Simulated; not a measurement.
# MgTe: response to strain

MgTe is deformed so: zz strain of -2 %. What stress and forces result, by LAPW, PAW and all-electron datasets made for the crystal?

Computed with an electronic-structure code (DFT PBEsol, scalar-relativistic, unless a step's input says otherwise).

## 1. Starting point

It takes space group P6_3mc (No. 186, hexagonal). The conventional cell has a = 4.540 Å, b = 4.540 Å, c = 7.395 Å, α = 90.00°, β = 90.00°, γ = 120.00°. Around Mg (site symmetry 3m) lie 4 Te at 2.74 to 2.79 Å. Te (site symmetry 3m) is surrounded by 4 Mg at 2.74 to 2.79 Å.

Coordinates:

```cif
data_structure
_symmetry_space_group_name_H-M 'P 1'
_symmetry_Int_Tables_number 1
_cell_length_a 4.5400
_cell_length_b 4.5400
_cell_length_c 7.3950
_cell_angle_alpha 90.000
_cell_angle_beta 90.000
_cell_angle_gamma 120.000
_cell_volume 132.00
loop_
_atom_site_label
_atom_site_type_symbol
_atom_site_fract_x
_atom_site_fract_y
_atom_site_fract_z
_atom_site_occupancy
Mg1 Mg 0.33333 0.66667 0.00000 1
Mg2 Mg 0.66667 0.33333 0.50000 1
Te1 Te 0.33333 0.66667 0.37000 1
Te2 Te 0.66667 0.33333 0.87000 1
```

Atoms are numbered in the order of the input: Mg1, Mg2, Te3, Te4.

## 2. The deformed structure

Space group P6_3mc before, P6_3mc after.

## 3. All-electron LAPW

input.yaml reads:

```yaml
crystal:
  lattice:
    - [4.5400020208, 0.0, 0.0]
    - [-2.2700010104, 3.9317570832, 0.0]
    - [0.0, 0.0, 7.2471]
  atoms:
    - { symbol: Mg, position: [0.3333333333, 0.6666666667, 0.0] }
    - { symbol: Mg, position: [0.6666666667, 0.3333333333, 0.5] }
    - { symbol: Te, position: [0.3333333333, 0.6666666667, 0.37] }
    - { symbol: Te, position: [0.6666666667, 0.3333333333, 0.87] }
kpoints:
  mp_grid: { grid: [9, 9, 5] }
  band_path:
    path:
      - [0.0, 0.0, 0.0]
      - [0.5, 0.0, 0.0]
      - [0.3333333333, 0.3333333333, 0.0]
      - [0.0, 0.0, 0.0]
      - [0.0, 0.0, 0.5]
      - [0.5, 0.0, 0.5]
      - [0.3333333333, 0.3333333333, 0.5]
      - [0.0, 0.0, 0.5]
      - [0.5, 0.0, 0.5]
    npoints: 5
scf:
  occupations: { method: fermi_dirac, width: 0.03 }
hamiltonian:
  xc: pbesol
  pseudopotentials: { kind: all_electron, lapw: { basis_error: 0.0005 } }
output:
  forces: true
  stress: true
  eigenvalues: true
```

Command:

```console
$ dft run input.yaml --threads 1 --pin off --max-ram 6144MiB --backend cpu --events-out ev --progress --plain --runs-dir out
```

The log of the run, cut to the lines that bear on the results:

```text
LAPW: plane waves up to 7.989 Å⁻¹, error target 5.0e-4 eV per atom; small_component_spin mean_spin; Mg in spheres of 1.226 Å, 10 of its electrons in bands, Dirac shells []; Te in spheres of 1.455 Å, 24 of its electrons in bands, Dirac shells []
[...]
Pseudopotentials: kind: all_electron
Pseudopotential: Mg, LAPW, valence charge 10, Koelling and Harmon's equation, gaussian nucleus
Pseudopotential: Te, LAPW, valence charge 24, Koelling and Harmon's equation, gaussian nucleus
Functional definition: PBEsol
[...]
Crystal: 4 atoms, lattice volume = 129.362 Å³
Basis set: ecut = 243.191424921179 eV, 1099 PW (Γ), exchange–correlation at level 2
Bands: 41, of which v1, the nominal top of the filled ones, is band 34 counted from 1 (33 counted from 0)
Symmetry: 12 space group operations
Space group: P63mc (ITA 186), of the structure as read, at distance tolerance 5.1e-5 Å
k-points: 36 of 405 (time reversal used)
[...]
SCF iter   1: F=—  HF=-380494.797381 eV  |F-HF|=—  |Δ(HF+E_count)|=         —  Δρ=2.17e-2  dr2=1.25e0  ethr=1.83e-3  ⟨swp⟩=2.0  Hψ=9708  notcnv=0
[...]
the basis was enlarged: its passes take 411.0 KiB over the memory plan, 1 of 1 planned eigensolver slots
[...]
SCF iter   8: F=-380494.443618 eV  HF=-380494.443618 eV  |F-HF|=7.01e-8  |Δ(HF+E_count)|=   2.86e-6  Δρ=6.06e-6  dr2=6.74e-8  ethr=2.27e-9  ⟨swp⟩=3.0  Hψ=4536  notcnv=0
[...]
NSCF: frozen V_eff on 41 k-points
SCF converged after 8 iterations
Free energy (F): -380494.443618 eV
[...]
E sigma→0 (E₀):  -380494.443618 eV
Fermi energy:    6.907053 eV
[...]
--- Forces (eV/Å), atoms counted from 1 ---
  atom   1  Mg     0.00000000     0.00000000    -0.39992033
  atom   2  Mg     0.00000000    -0.00000000    -0.39992033
  atom   3  Te     0.00000000    -0.00000000     0.39987151
  atom   4  Te     0.00000000     0.00000000     0.39987151
[...]
--- Stress (GPa, compression-positive) ---
        0.382671       0.000000       0.000000
       -0.000000       0.382671      -0.000000
        0.000000      -0.000000       3.243854
  P = ⅓ Tr σ = 1.3364 GPa (13.364 kbar)
--- Band table (eV; the first three rows and the last of 36) ---
[...]
```

Wall time 73 s (1 thread of Arm Neoverse V2, shared host); peak memory 0.46 GiB.

In short: pressure 1.34 GPa; gap 2.54 eV, direct at Γ; largest force 0.400 eV/Å.

## 4. PAW with frozen cores

input.yaml reads:

```yaml
crystal:
  lattice:
    - [4.5400020208, 0.0, 0.0]
    - [-2.2700010104, 3.9317570832, 0.0]
    - [0.0, 0.0, 7.2471]
  atoms:
    - { symbol: Mg, position: [0.3333333333, 0.6666666667, 0.0] }
    - { symbol: Mg, position: [0.6666666667, 0.3333333333, 0.5] }
    - { symbol: Te, position: [0.3333333333, 0.6666666667, 0.37] }
    - { symbol: Te, position: [0.6666666667, 0.3333333333, 0.87] }
kpoints:
  mp_grid: { grid: [9, 9, 5] }
scf:
  occupations: { method: fermi_dirac, width: 0.03 }
hamiltonian:
  xc: pbesol
  pseudopotentials: { kind: paw }
output:
  forces: true
  stress: true
  eigenvalues: true
  efg: { contact_densities: true }
```

Command:

```console
$ dft run input.yaml --threads 1 --pin off --max-ram 6144MiB --backend cpu --events-out ev --progress --plain --runs-dir out
```

The log of the run:

```text
Te: output.efg is read without spin–orbit coupling, which moves field gradients at and beside such atoms by some per cent and up to a factor of two; PAW files take it under magnetization.noncollinear and magnetization.spin_orbit
Engine: dft
Pseudopotentials: kind: paw
Pseudopotential: Mg, paw, valence charge 10, recommended cutoff 420 eV (normal)
Pseudopotential: Te, paw, valence charge 16, recommended cutoff 420 eV (normal)
[... 1 set-up line as earlier in the session ...]
  exchange = pbesol_x
  correlation = pbesol_c
Crystal: 4 atoms, lattice volume = 129.362 Å³
Basis set: ecut = 420 eV, 2539 PW (Γ), exchange–correlation on 64×64×100 points (8 copies of the dense FFT grid, shifted against one another)
Bands: 32, of which v1, the nominal top of the filled ones, is band 26 counted from 1 (25 counted from 0)
[... 2 set-up lines as earlier in the session ...]
k-points: 36 of 405 (time reversal used)
Non-local potential: Mg, projectors of the file, l = 0: 3, l = 1: 2, l = 2: 1
Non-local potential: Te, projectors of the file, l = 0: 2, l = 1: 2, l = 2: 2, l = 3: 2
PAW form: soft (Blöchl's): semilocal exchange-correlation on the pseudo side does not see the compensation charge
PAW frozen core: Mg, regenerated for the run's functional, and the local potential with it (the file was generated under x = pbe(κ = 0.804, μ = 0.2195149727645171), c = pbe(β = 0.06672455060314922))
PAW frozen core: Te, regenerated for the run's functional, and the local potential with it (the file was generated under x = pbe(κ = 0.804, μ = 0.2195149727645171), c = pbe(β = 0.06672455060314922))
PAW one-centre angular grid: Mg, 110 points (default); XC on 64 Gauss nodes
PAW one-centre angular grid: Te, 590 points (default); XC on 64 Gauss nodes
Initial density: superposition of atomic densities (neutral atoms: chi_scale 0, normalization atom), corrected by the library's trained network
Initial wavefunctions: pseudopotential atomic-orbital guess
Functional: x = pbesol(κ = 0.804, μ = 0.12345679012345678), c = pbesol(β = 0.046)
SCF iter   1: F=—  HF=-17630.390075 eV  |F-HF|=—  |Δ(HF+E_count)|=         —  Δρ=2.15e-3  dr2=6.94e-3  ethr=1.77e-3  ⟨swp⟩=8.1  Hψ=5701  notcnv=0  defer=1
preconditioner: auto → Resta (q_TF=auto, 2.344 Å⁻¹)  ε∞=3.3  [insulator: Δε(μ)=2.537 eV  Ē_g=8.665 eV  σ=0.030 eV  W_gap=1.00  n_scr=22 (ndim 8)  ℏωp=13.1 eV  f_vac=0.097  D(μ)=0.00/eV (n_scr^D=0)  ε∞_Penn≈3.3]
SCF iter   2: F=—  HF=-17630.386643 eV  |F-HF|=—  |Δ(HF+E_count)|=   3.43e-3  Δρ=1.10e-3  dr2=2.14e-3  ethr=1.33e-5  ⟨swp⟩=2.4  Hψ=2348  notcnv=0  defer=50
SCF iter   3: F=—  HF=-17630.386534 eV  |F-HF|=—  |Δ(HF+E_count)|=   1.09e-4  Δρ=2.56e-4  dr2=1.21e-4  ethr=4.12e-6  ⟨swp⟩=2.9  Hψ=2032  notcnv=0  defer=19
automatic band count: iteration 3 solves 31 bands in place of 32: the levels show a gap, and the empty bands left out lie too high to hold charge; the band table lists the bands solved (type scf.n_extra_bands for more)
SCF iter   4: F=—  HF=-17630.386591 eV  |F-HF|=—  |Δ(HF+E_count)|=   5.72e-5  Δρ=1.07e-4  dr2=2.62e-5  ethr=2.33e-7  ⟨swp⟩=2.0  Hψ=1742  notcnv=0  defer=19
SCF iter   5: F=—  HF=-17630.386562 eV  |F-HF|=—  |Δ(HF+E_count)|=   2.95e-5  Δρ=2.87e-5  dr2=1.42e-6  ethr=5.04e-8  ⟨swp⟩=2.0  Hψ=1742  notcnv=0  defer=19
SCF iter   6: F=-17630.386565 eV  HF=-17630.386565 eV  |F-HF|=2.18e-7  |Δ(HF+E_count)|=   2.84e-6  Δρ=6.39e-6  dr2=9.57e-8  ethr=1.92e-10  ⟨swp⟩=6.8  Hψ=5246  notcnv=0
SCF 1 converged in 6 iterations: F = -17630.386565 eV  dr2 = 9.57e-8
SCF converged after 6 iterations
Free energy (F): -17630.386565 eV
Harris-Foulkes:  -17630.386565 eV  (|F-HF|=2.18e-7)
Internal energy: -17630.386565 eV  (E = F + TS)
E sigma→0 (E₀):  -17630.386565 eV
Fermi energy:    5.942771 eV
--- Per-component energies (eV) ---
  E_band       = -1316.409834
  E_kinetic    = 514.961060
  E_local      = -6542.810452  (includes V_loc(G=0)·N_el)
  E_nonlocal   = -421.890911
  E_hartree    = 3117.032963
  E_xc         = -304.709062
  E_vxc        = -283.649977  (∫ρ·V_xc dr)
  E_paw        = -9733.633883  (= ΣΔE_a)
  E_vpaw       = -817.089733  (= ΣTr[D̂ρ^β])
  E_aug_tail   = -0.000395  (compensation charges beyond the density's cutoff)
  E_ewald      = -4260.203240
  E_core_change = 0.867355  (= ΣΔE_core)
  E_smearing   = -0.000000  (= −TS)
  E_closure    = -0.000000  (closes the sum)
  Σ components = -17630.386565   (vs F -17630.386565, Δ=0.00e0)
--- Forces (eV/Å), atoms counted from 1 ---
  atom   1  Mg     0.00000000     0.00000000    -0.40032774
  atom   2  Mg    -0.00000000    -0.00000000    -0.40032774
  atom   3  Te     0.00000000    -0.00000000     0.40039120
  atom   4  Te     0.00000000     0.00000000     0.40039120
  max |Σ_I F_I| component: 1.27e-4 eV/Å
--- Stress (GPa, compression-positive) ---
        0.388937       0.000000       0.000000
        0.000000       0.388937      -0.000000
        0.000000       0.000000       3.252447
  P = ⅓ Tr σ = 1.3434 GPa (13.434 kbar)
--- PAW observables at the nuclei: V_zz in 10²¹ V/m², potentials from the cell's mean, atoms counted from 1 ---
  atom   1  Mg V_zz =    -0.438473   η = 0.0000   by run symmetry: allowed
            electrostatic potential = -1099.483712 V   contact ρ = 7764.256447 e/Å³
  atom   2  Mg V_zz =    -0.438473   η = 0.0000   by run symmetry: allowed
            electrostatic potential = -1099.483712 V   contact ρ = 7764.256447 e/Å³
  atom   3  Te V_zz =    -1.155670   η = 0.0000   by run symmetry: allowed
            electrostatic potential = -8644.096415 V   contact ρ = 1466620.214942 e/Å³
  atom   4  Te V_zz =    -1.155670   η = 0.0000   by run symmetry: allowed
            electrostatic potential = -8644.096415 V   contact ρ = 1466620.214942 e/Å³
--- Band table (eV; the first three rows and the last of 36) ---
  k-point 0: bands = ["-70.0222", "-70.0222", "-36.9655", "-36.9655", "-36.9655", "-36.9655", "-36.9635", "-36.9633", "-30.4424", "-30.4419", "-30.4367", "-30.4367", "-30.4365", "-30.4365", "-30.4284", "-30.4284", "-30.4280", "-30.4280", "-5.7643", "-5.0595", "1.1730", "4.0952", "4.0952", "4.6172", "4.6490", "4.6490", "7.1879", "7.5817", "9.8938", "9.8938", "10.5369"]
  k-point 1: bands = ["-70.0222", "-70.0222", "-36.9655", "-36.9655", "-36.9655", "-36.9655", "-36.9635", "-36.9634", "-30.4424", "-30.4420", "-30.4367", "-30.4367", "-30.4366", "-30.4366", "-30.4284", "-30.4284", "-30.4280", "-30.4280", "-5.7075", "-5.1404", "1.4114", "4.0369", "4.1427", "4.1427", "4.5900", "4.5900", "7.6930", "7.7021", "9.9009", "9.9009", "10.2916"]
  k-point 2: bands = ["-70.0222", "-70.0222", "-36.9655", "-36.9655", "-36.9655", "-36.9655", "-36.9634", "-36.9634", "-30.4422", "-30.4421", "-30.4366", "-30.4366", "-30.4366", "-30.4366", "-30.4283", "-30.4283", "-30.4281", "-30.4281", "-5.5503", "-5.3355", "2.0686", "3.0101", "4.2719", "4.2719", "4.4422", "4.4422", "7.9834", "8.1908", "10.0180", "10.0180", "10.3204"]
  k-point 35: bands = ["-70.0222", "-70.0222", "-36.9656", "-36.9656", "-36.9656", "-36.9656", "-36.9634", "-36.9634", "-30.4418", "-30.4418", "-30.4368", "-30.4368", "-30.4366", "-30.4365", "-30.4281", "-30.4280", "-30.4280", "-30.4280", "-4.9530", "-4.9530", "1.5834", "1.5834", "2.4502", "2.7856", "3.9164", "3.9164", "8.7218", "8.7218", "9.1964", "10.2145", "11.2486"]
```

Wall time 12 s (1 thread of Arm Neoverse V2, shared host); peak memory 0.41 GiB.


(Part 1 of 2 ends here.)
